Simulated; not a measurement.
# TaCo3 (Pm-3m): further runs

The runs below take TaCo3 through single point, with PBEsol.

Everything below comes from runs of the program. Logs are shortened: lines on timing, memory, paths and dates and some standing lists are left out, and cuts for length are marked.

### 1 The crystal as given

It takes space group Pm-3m (No. 221, cubic). The conventional cell has a = 3.670 Å, b = 3.670 Å, c = 3.670 Å, α = 90.00°, β = 90.00°, γ = 90.00°. Ta (site symmetry m-3m) has 12 Co at 2.60 Å as nearest neighbours. Co (site symmetry 4/mmm) has 4 Ta at 2.60 Å and 8 Co at 2.60 Å as nearest neighbours.

### 2 Single point, PBEsol, collinear spin, program default start

File input.yaml:

```yaml
crystal:
  lattice:
    - [3.67, 0.0, 0.0]
    - [0.0, 3.67, 0.0]
    - [0.0, 0.0, 3.67]
  atoms:
    - { symbol: Ta, position: [0.0, 0.0, 0.0] }
    - { symbol: Co, position: [0.5, 0.5, 0.0] }
    - { symbol: Co, position: [0.5, 0.0, 0.5] }
    - { symbol: Co, position: [0.0, 0.5, 0.5] }
hamiltonian:
  xc: pbesol
  pseudopotentials: { kind: paw }
magnetization:
  spin_polarized: true
  initial_magnetization: 0.0
  spin_locking: { lock_magnetization: hard }
kpoints:
  mp_grid: { grid: [6, 6, 6] }
scf:
  occupations: { method: fermi_dirac, width: 0.05 }
  lower_state_search: "off"
output:
  forces: true
  stress: true
  eigenvalues: true
```

Potentials or basis: built-in PAW.

On the command line:

```console
$ dft run input.yaml --threads 2 --pin off --max-ram 5632MiB --backend cpu --events-out ev --progress --plain --runs-dir out
```

The program printed:

```text
Warning: output.stress: scf.convergence.dr2_threshold = 1e-7 eV (the SCF's general default) is looser than the 4e-10 eV advised for a printed stress (1e-10 eV for each atom of the cell: 4). What an SCF threshold leaves in a stress goes as its square root, and in the free energy as the threshold itself, and one threshold admits the most on a small cell: of the crystals measured, under no hybrid functional and no lock of the moments, on runs that ended without the residual-converged pass, on stresses that held no estimate of that error, the worst erred by over 100 MPa in a component at 1e-7 eV an atom and by under 5 at 1e-10. Set scf.convergence.dr2_threshold to 4e-10 eV or tighter. The threshold is an SCF's pass mark: one that does not reach it within its budget of iterations ends unconverged, or closes short of it on a stop that the run arms, and scf.convergence.dr2_threshold's page says what that costs each kind of run
Warning: RAYON_NUM_THREADS=2 ignored (pool sized by the plan → 2); use --threads N
Engine: dft, x86_64-unknown-linux-gnu
Pseudopotentials: kind: paw
Pseudopotential: Ta, paw, valence charge 13, recommended cutoff 420 eV (normal), Ta.paw
Pseudopotential: Co, paw, valence charge 17, recommended cutoff 420 eV (normal), Co.paw
Functional definition: PBEsol
  exchange = pbesol_x
  correlation = pbesol_c
Crystal: 4 atoms, lattice volume = 49.431 Å³
Basis set: ecut = 420 eV, 949 PW (Γ), exchange–correlation on 50×50×50 points (8 copies of the dense FFT grid, shifted against one another)
Bands: 39, of which v1, the nominal top of the filled ones, is band 32 counted from 1 (31 counted from 0)
Symmetry: 48 space group operations
Space group: Pm-3m (ITA 221), of the structure as read, at distance tolerance 3.7e-5 Å
k-points: 20 of 216
Non-local potential: Ta, projectors of the file, l = 0: 3, l = 1: 2, l = 2: 2, l = 3: 1
Non-local potential: Co, projectors of the file, l = 0: 3, l = 1: 2, l = 2: 3, l = 3: 1
PAW form: soft (Blöchl's): semilocal exchange-correlation on the pseudo side does not see the compensation charge
PAW frozen core: Ta, regenerated for the run's functional, and the local potential with it (the file was generated under x = pbe(κ = 0.804, μ = 0.2195149727645171), c = pbe(β = 0.06672455060314922))
PAW frozen core: Co, regenerated for the run's functional, and the local potential with it (the file was generated under x = pbe(κ = 0.804, μ = 0.2195149727645171), c = pbe(β = 0.06672455060314922))
PAW one-centre angular grid: Ta, 590 points (default); XC on 64 Gauss nodes
PAW one-centre angular grid: Co, 590 points (default); XC on 64 Gauss nodes
Initial density: superposition of atomic densities (chi_scale 0.1, normalization cell, long waves kept (reshape's long-wave potential 0.00 eV rms))
Initial wavefunctions: pseudopotential atomic-orbital guess
Functional: x = pbesol(κ = 0.804, μ = 0.12345679012345678), c = pbesol(β = 0.046)
SCF iter   1: F=—  HF=-25087.036285 eV  |F-HF|=—  |Δ(HF+E_count)|=         —  Δρ=4.66e-2 (↑4.66e-2 ↓4.66e-2)  dr2=2.11e0  dr2_m=0.00e0  M=0.000 μB ∫|m|=0.000 μB  β_m=0.30  ethr=3.10e-3  ⟨swp⟩=5.0  Hψ=2436  notcnv=0
preconditioner: auto → Kerker (q_TF=auto, 2.848 Å⁻¹)  [metal: Δε(μ)=0.077 eV  Ē_g=4.814 eV  σ=0.050 eV  W_gap=0.37  n_scr=18 (ndim 8)  ℏωp=29.9 eV  f_vac=0.000  D(μ)=3.14/eV (n_scr^D=26)]
spin=Collinear: Kerker preconditioning applied to the charge; magnetization (m = ρ↑ − ρ↓) channel mixes plain (no charge-response kernel on spin).
SCF iter   2: F=—  HF=-25086.678652 eV  |F-HF|=—  |Δ(HF+E_count)|=   3.58e-1  Δρ=2.00e-2 (↑2.00e-2 ↓2.00e-2)  dr2=8.51e-1  dr2_m=0.00e0  M=0.000 μB ∫|m|=0.000 μB  β_m=0.34  ethr=3.10e-3  ⟨swp⟩=2.8  Hψ=1325  notcnv=0  defer=17
SCF iter   3: F=—  HF=-25086.540283 eV  |F-HF|=—  |Δ(HF+E_count)|=   1.38e-1  Δρ=1.65e-2 (↑1.65e-2 ↓1.65e-2)  dr2=3.28e-1  dr2_m=0.00e0  M=0.000 μB ∫|m|=0.000 μB  β_m=0.51  ethr=1.33e-3  ⟨swp⟩=2.0  Hψ=941  notcnv=0  defer=17
SCF iter   4: F=—  HF=-25086.440417 eV  |F-HF|=—  |Δ(HF+E_count)|=   9.99e-2  Δρ=4.70e-3 (↑4.70e-3 ↓4.70e-3)  dr2=2.83e-2  dr2_m=0.00e0  M=0.000 μB ∫|m|=0.000 μB  β_m=0.76  ethr=5.13e-4  ⟨swp⟩=2.6  Hψ=1274  notcnv=0  defer=17
SCF iter   5: F=—  HF=-25086.439838 eV  |F-HF|=—  |Δ(HF+E_count)|=   5.79e-4  Δρ=1.23e-3 (↑1.23e-3 ↓1.23e-3)  dr2=1.83e-3  dr2_m=0.00e0  M=0.000 μB ∫|m|=0.000 μB  β_m=0.71  ethr=4.42e-5  ⟨swp⟩=2.0  Hψ=1022  notcnv=0  defer=16
SCF iter   6: F=—  HF=-25086.439679 eV  |F-HF|=—  |Δ(HF+E_count)|=   1.58e-4  Δρ=8.18e-4 (↑8.18e-4 ↓8.18e-4)  dr2=1.15e-3  dr2_m=0.00e0  M=0.000 μB ∫|m|=0.000 μB  β_m=0.85  ethr=2.86e-6  ⟨swp⟩=2.0  Hψ=1004  notcnv=0  defer=16
SCF iter   7: F=—  HF=-25086.439679 eV  |F-HF|=—  |Δ(HF+E_count)|=   1.28e-8  Δρ=6.66e-4 (↑6.66e-4 ↓6.66e-4)  dr2=5.93e-4  dr2_m=0.00e0  M=0.000 μB ∫|m|=0.000 μB  β_m=0.70  ethr=1.80e-6  ⟨swp⟩=1.1  Hψ=765  notcnv=0  defer=16
SCF iter   8: F=—  HF=-25086.439605 eV  |F-HF|=—  |Δ(HF+E_count)|=   7.44e-5  Δρ=5.30e-5 (↑5.30e-5 ↓5.30e-5)  dr2=5.72e-6  dr2_m=0.00e0  M=0.000 μB ∫|m|=0.000 μB  β_m=0.85  ethr=9.27e-7  ⟨swp⟩=1.9  Hψ=888  notcnv=0  defer=16
SCF iter   9: F=—  HF=-25086.439632 eV  |F-HF|=—  |Δ(HF+E_count)|=   2.70e-5  Δρ=2.12e-5 (↑2.12e-5 ↓2.12e-5)  dr2=6.33e-7  dr2_m=0.00e0  M=0.000 μB ∫|m|=0.000 μB  β_m=0.93  ethr=8.94e-9  ⟨swp⟩=2.0  Hψ=1069  notcnv=0  defer=16
SCF iter  10: F=-25086.439632 eV  HF=-25086.439632 eV  |F-HF|=2.06e-8  |Δ(HF+E_count)|=   1.74e-7  Δρ=3.29e-6 (↑3.29e-6 ↓3.29e-6)  dr2=2.76e-8  dr2_m=0.00e0  M=0.000 μB ∫|m|=0.000 μB  ethr=1.56e-10  ⟨swp⟩=7.2  Hψ=2893  notcnv=0
SCF 1 converged in 10 iterations: F = -25086.439632 eV  dr2 = 2.76e-8
SCF converged after 10 iterations
Stability checked in part: among states of this total moment the steps that led to this state did not find it unstable. No probe was made; neither looks for a lower state of another moment (fixed_total_moment; see scf.lower_state_search)
Magnetization: 0.0000 μB (32.0000 up, 32.0000 down)
Absolute magnetization: 0.0000 μB (∫|ρ↑−ρ↓|)
Spin contamination: 0.0000 ħ² per cell (⟨S²⟩ above its minimum at these occupations)
Per-site moments (μB) at R_I (Å): [(0.0, 1.0704712783687846), (0.0, 1.0704712783687846), (0.0, 1.0704712783687846), (0.0, 1.0704712783687846)]
Free energy (F): -25086.439632 eV
Harris-Foulkes:  -25086.439632 eV  (|F-HF|=2.06e-8)
Internal energy: -25086.404349 eV  (E = F + TS)
E sigma→0 (E₀):  -25086.421990 eV
Entropy (-TS):   -0.035283 eV (-8.821 meV/atom)
Fermi energy:    18.915398 (↑ 18.915398, ↓ 18.915398) eV
--- Per-component energies (eV) ---
  E_band       = -808.400898
  E_kinetic    = 1731.795967
  E_local      = -9524.553798  (includes V_loc(G=0)·N_el)
  E_nonlocal   = 1380.154263
  E_hartree    = 3999.232528
  E_xc         = -691.469738
  E_vxc        = -818.998593  (∫ρ·V_xc dr)
  E_paw        = -12718.787809  (= ΣΔE_a)
  E_vpaw       = -1575.271772  (= ΣTr[D̂ρ^β])
  E_aug_tail   = 0.000301  (compensation charges beyond the density's cutoff)
  E_ewald      = -9263.554966
  E_core_change = 0.778904  (= ΣΔE_core)
  E_smearing   = -0.035283  (= −TS)
  E_closure    = -0.000000  (closes the sum)
  Σ components = -25086.439632   (vs F -25086.439632, Δ=0.00e0)
--- Forces (eV/Å), atoms counted from 1 ---
  atom   1  Ta    -0.00000000     0.00000000    -0.00000000
  atom   2  Co    -0.00000000    -0.00000000     0.00000000
  atom   3  Co     0.00000000    -0.00000000     0.00000000
  atom   4  Co     0.00000000    -0.00000000    -0.00000000
  max |Σ_I F_I| component: 1.82e-28 eV/Å
--- Stress (GPa, compression-positive) ---
      -15.727993      -0.000000       0.000000
       -0.000000     -15.727993       0.000000
        0.000000       0.000000     -15.727993
  P = ⅓ Tr σ = -15.7280 GPa (-157.280 kbar)
--- Band table (eV; the first three rows and the last of 40) ---
  k-point 0 ↑: bands = ["-75.4907", "-75.4584", "-75.4584", "-48.7886", "-38.9689", "-38.9689", "-38.9689", "-38.9050", "-38.9050", "-38.9050", "-38.7976", "-38.7976", "-38.7976", "-15.2923", "-15.2923", "-15.2923", "10.2332", "13.9716", "13.9716", "15.2137", "15.2137", "15.2137", "15.2143", "17.4912", "17.4912", "17.4912", "18.7120", "18.7120", "19.1284", "19.4066", "19.4066", "19.4066", "21.4339", "21.4339", "21.8066", "21.8066", "21.8066", "23.1988", "23.1988"]
  k-point 1 ↑: bands = ["-75.4888", "-75.4603", "-75.4584", "-48.7886", "-38.9637", "-38.9637", "-38.9606", "-38.9067", "-38.9067", "-38.9056", "-38.8059", "-38.8012", "-38.8012", "-15.3144", "-15.2932", "-15.2932", "10.6228", "14.1797", "14.1953", "15.3319", "15.3537", "15.3834", "15.3834", "17.3305", "17.6027", "17.6027", "18.5699", "18.7370", "18.8534", "18.8534", "18.9898", "19.4070", "20.0493", "21.1463", "21.1463", "21.2295", "22.0752", "23.1477", "24.2344"]
  k-point 2 ↑: bands = ["-75.4838", "-75.4652", "-75.4584", "-48.7884", "-38.9509", "-38.9509", "-38.9405", "-38.9119", "-38.9119", "-38.9067", "-38.8260", "-38.8086", "-38.8086", "-15.3581", "-15.2947", "-15.2947", "11.6858", "14.3029", "14.7396", "15.6926", "15.7438", "15.8829", "15.8829", "16.8973", "17.6871", "17.6871", "18.0000", "18.0000", "18.1275", "18.5091", "18.5366", "18.8388", "19.4077", "20.2189", "20.2189", "20.8247", "21.7797", "23.0509", "26.0370"]
  k-point 19 ↓: bands = ["-75.4690", "-75.4690", "-75.4690", "-48.7839", "-38.9828", "-38.9828", "-38.9828", "-38.9606", "-38.8548", "-38.8548", "-38.8548", "-38.7779", "-38.7779", "-15.3469", "-15.3469", "-15.3469", "14.0890", "14.0890", "14.0890", "14.8630", "17.2429", "17.2429", "17.2429", "17.5624", "17.5624", "17.5624", "17.5883", "17.5883", "18.6499", "19.1921", "19.1921", "19.1921", "19.5162", "19.5162", "19.5162", "20.9100", "20.9100", "20.9100", "22.8234"]
```

Wall time 0.94 s (2 threads of Intel Xeon 6975P-C (Granite Rapids), shared host); peak memory 0.38 GiB.

Results:

```
Free energy     : -25086.4396 eV
Pressure        : -15.7 GPa
Net moment      : 0.00 μB per cell
Absolute moment : 0.00 μB per cell
```

Caveat: the total moment is fixed, so each spin has its own Fermi level; the PAW data sets come from PBE, with cores solved anew for the run's functional, which leaves a small shift of forces and pressure; the thresholds are loose for stress. The run has no spin-orbit coupling, so splittings on Ta are missing.

### 3 Single point, PBEsol, collinear spin, ferromagnetic start

File input.yaml:

```yaml
crystal:
  lattice:
    - [3.67, 0.0, 0.0]
    - [0.0, 3.67, 0.0]
    - [0.0, 0.0, 3.67]
  atoms:
    - { symbol: Ta, position: [0.0, 0.0, 0.0] }
    - { symbol: Co, position: [0.5, 0.5, 0.0], spin: 0.5 }
    - { symbol: Co, position: [0.5, 0.0, 0.5], spin: 0.5 }
    - { symbol: Co, position: [0.0, 0.5, 0.5], spin: 0.5 }
hamiltonian:
  xc: pbesol
  pseudopotentials: { kind: paw }
magnetization:
  spin_polarized: true
  initial_magnetization: 1.5
  spin_locking: { lock_magnetization: hard }
kpoints:
  mp_grid: { grid: [6, 6, 6] }
scf:
  occupations: { method: fermi_dirac, width: 0.05 }
  lower_state_search: "off"
output:
  forces: true
  stress: true
  eigenvalues: true
  write_density: true
  write_potential: true
  elf: true
  volumetric_format: npy
```

Potentials or basis: built-in PAW.

On the command line:

```console
$ dft run input.yaml --threads 2 --pin off --max-ram 5632MiB --backend cpu --events-out ev --progress --plain --runs-dir out
```

The program printed:

```text
Warning: output.stress: scf.convergence.dr2_threshold = 1e-7 eV (the SCF's general default) is looser than the 4e-10 eV advised for a printed stress (1e-10 eV for each atom of the cell: 4). What an SCF threshold leaves in a stress goes as its square root, and in the free energy as the threshold itself, and one threshold admits the most on a small cell: of the crystals measured, under no hybrid functional and no lock of the moments, on runs that ended without the residual-converged pass, on stresses that held no estimate of that error, the worst erred by over 100 MPa in a component at 1e-7 eV an atom and by under 5 at 1e-10. Set scf.convergence.dr2_threshold to 4e-10 eV or tighter. The threshold is an SCF's pass mark: one that does not reach it within its budget of iterations ends unconverged, or closes short of it on a stop that the run arms, and scf.convergence.dr2_threshold's page says what that costs each kind of run
Warning: RAYON_NUM_THREADS=2 ignored (pool sized by the plan → 2); use --threads N
Engine: dft, x86_64-unknown-linux-gnu
Pseudopotentials: kind: paw
Pseudopotential: Ta, paw, valence charge 13, recommended cutoff 420 eV (normal), Ta.paw
Pseudopotential: Co, paw, valence charge 17, recommended cutoff 420 eV (normal), Co.paw
Functional definition: PBEsol
  exchange = pbesol_x
  correlation = pbesol_c
[... 64 lines left out ...]
  atom   3  Co     0.00000000    -0.00000000     0.00000000
  atom   4  Co     0.00000000    -0.00000000     0.00000000
  max |Σ_I F_I| component: 4.02e-28 eV/Å
--- Stress (GPa, compression-positive) ---
      -13.973510       0.000000       0.000000
        0.000000     -13.973510       0.000000
        0.000000       0.000000     -13.973510
  P = ⅓ Tr σ = -13.9735 GPa (-139.735 kbar)
--- Band table (eV; the first three rows and the last of 40) ---
  k-point 0 ↑: bands = ["-75.8253", "-75.7932", "-75.7932", "-48.7246", "-39.2959", "-39.2959", "-39.2959", "-39.2080", "-39.2080", "-39.2080", "-39.1520", "-39.1520", "-39.1520", "-15.2144", "-15.2144", "-15.2144", "10.2581", "13.8949", "13.8949", "15.0211", "15.0713", "15.0713", "15.0713", "17.2654", "17.2654", "17.2654", "18.4078", "18.4078", "18.7946", "19.0585", "19.0585", "19.0585", "21.2740", "21.2740", "21.8204", "21.8204", "21.8204", "23.1846", "23.1846", "23.1846"]
  k-point 1 ↑: bands = ["-75.8234", "-75.7951", "-75.7932", "-48.7245", "-39.2904", "-39.2904", "-39.2863", "-39.2097", "-39.2097", "-39.2085", "-39.1616", "-39.1559", "-39.1559", "-15.2364", "-15.2152", "-15.2152", "10.6475", "14.1012", "14.1177", "15.1419", "15.2081", "15.2382", "15.2382", "17.1106", "17.3768", "17.3768", "18.2717", "18.4313", "18.5611", "18.5611", "18.6616", "19.0589", "19.9381", "21.0755", "21.1084", "21.1084", "22.0345", "23.1346", "24.2209", "24.2209"]
  k-point 2 ↑: bands = ["-75.8184", "-75.8000", "-75.7932", "-48.7244", "-39.2772", "-39.2772", "-39.2602", "-39.2150", "-39.2150", "-39.2096", "-39.1876", "-39.1636", "-39.1636", "-15.2801", "-15.2168", "-15.2168", "11.7106", "14.2482", "14.6612", "15.4995", "15.5899", "15.7287", "15.7287", "16.6908", "17.4676", "17.4676", "17.7645", "17.7645", "17.8706", "18.2309", "18.3019", "18.5255", "19.0596", "20.1452", "20.1452", "20.6746", "21.7990", "23.0393", "26.0072", "26.0072"]
  k-point 19 ↓: bands = ["-75.0651", "-75.0651", "-75.0651", "-48.8029", "-38.6034", "-38.6034", "-38.6034", "-38.5463", "-38.4732", "-38.4732", "-38.4732", "-38.3602", "-38.3602", "-15.3843", "-15.3843", "-15.3843", "14.1800", "14.1800", "14.1800", "14.9785", "17.5937", "17.5937", "17.5937", "17.7720", "17.7720", "17.8230", "17.8230", "17.8230", "18.6404", "19.4886", "19.4886", "19.4886", "19.6057", "19.6057", "19.6057", "21.1763", "21.1763", "21.1763", "22.8339", "22.8339"]
```

rho_z.tsv:

```text
# z_ang	rho[e/angstrom^3]	rho_spin[e/angstrom^3]
# format = dft-planar-average/11
# lattice	3.670000000	0.000000000	0.000000000
# lattice	0.000000000	3.670000000	0.000000000
# lattice	0.000000000	0.000000000	3.670000000
# sites	4
# site	73	0.000000000	0.000000000	0.000000000
# site	27	1.835000000	1.835000000	0.000000000
# site	27	1.835000000	0.000000000	1.835000000
# site	27	0.000000000	1.835000000	1.835000000
0.000000	2.401212e0	5.080749e-2
0.146800	2.123120e0	4.299871e-2
0.293600	1.547547e0	2.483058e-2
0.440400	1.036523e0	8.012336e-3
0.587200	6.895455e-1	-1.613181e-3
0.734000	4.813378e-1	-5.579341e-3
[... 17 lines left out ...]
3.376400	1.547547e0	2.483058e-2
3.523200	2.123120e0	4.299871e-2
```

It took 1.9 s on 2 threads of Intel Xeon 6975P-C (Granite Rapids), shared host; peak memory 0.39 GiB.

What came out:

```
Free energy     : -25086.4245 eV
Pressure        : -14.0 GPa
Net moment      : 1.50 μB per cell
Absolute moment : 2.21 μB per cell
Site moments    : Ta -0.16; Co +0.61 μB
```

Caveat: the total moment is fixed, so each spin has its own Fermi level; the PAW data sets come from PBE, with cores solved anew for the run's functional, which leaves a small shift of forces and pressure; the thresholds are loose for stress. The run has no spin-orbit coupling, so splittings on Ta are missing.
